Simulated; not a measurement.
# A run on VPO₅

```yaml
crystal:
  lattice:
    - [6.18453933, 0.0, 0.0]
    - [0.0, 6.18453933, 0.0]
    - [0.0, 0.0, 4.21732884]
  atoms:
    - { symbol: V, position: [0.5, 0.0, 0.37743037] }
    - { symbol: V, position: [0.0, 0.5, 0.62256963] }
    - { symbol: P, position: [0.5, 0.5, 0.5] }
    - { symbol: P, position: [0.0, 0.0, 0.5] }
    - { symbol: O, position: [0.0, 0.5, 0.24532372] }
    - { symbol: O, position: [0.70092119, 0.51214558, 0.71199577] }
    - { symbol: O, position: [0.5, 0.0, 0.75467628] }
    - { symbol: O, position: [0.01214558, 0.79907881, 0.71199577] }
    - { symbol: O, position: [0.79907881, 0.98785442, 0.28800423] }
    - { symbol: O, position: [0.51214558, 0.29907881, 0.28800423] }
    - { symbol: O, position: [0.48785442, 0.70092119, 0.28800423] }
    - { symbol: O, position: [0.98785442, 0.20092119, 0.71199577] }
    - { symbol: O, position: [0.29907881, 0.48785442, 0.71199577] }
    - { symbol: O, position: [0.20092119, 0.01214558, 0.28800423] }
kpoints:
  mp_grid: { grid: [4, 4, 5] }
scf:
  occupations: { method: fermi_dirac, width: 0.02 }
  convergence: { dr2_threshold: 0.0 }
  max_iter: 50
hamiltonian:
  xc: pbe
  pseudopotentials: { kind: paw, frozen_core: stored }
output:
  forces: true
  stress: true
  populations: true
  efg: { quadrupole_moments_barn: { V: -0.052, O: -0.02558 } }
```

```sh
dft run input.yaml --threads 1 --pin off --max-ram 3072MiB --backend cpu --events-out ev --progress --plain --runs-dir out
```

(1) Does this calculation finish, and if not, why?

Results:

(1) The program refused the input. The input holds an SCF threshold far outside the usual range. The program says:

```
Error: invalid value for `scf.convergence.dr2_threshold`: must be finite and > 0; got 0 eV
```

Against a sound input the change was `scf.convergence.dr2_threshold`: not typed → 0.0; `scf.max_iter`: not typed → 50.

With the sound settings the run converges and gives V_zz (10²¹ V/m²) V 2.79 (η 0.00), P 1.74 (η 0.00), O5 -1.68 (η 0.00), O6 9.65 (η 0.18); a site carries the number of its first atom in the input. At this cell the PBE pressure is 6 GPa, so with PBE the cell would grow if it were relaxed. The entry's cell may itself be off. The largest force is 0.7 eV/Å, so the atoms aren't at the calculated equilibrium and relaxing them would move these values.
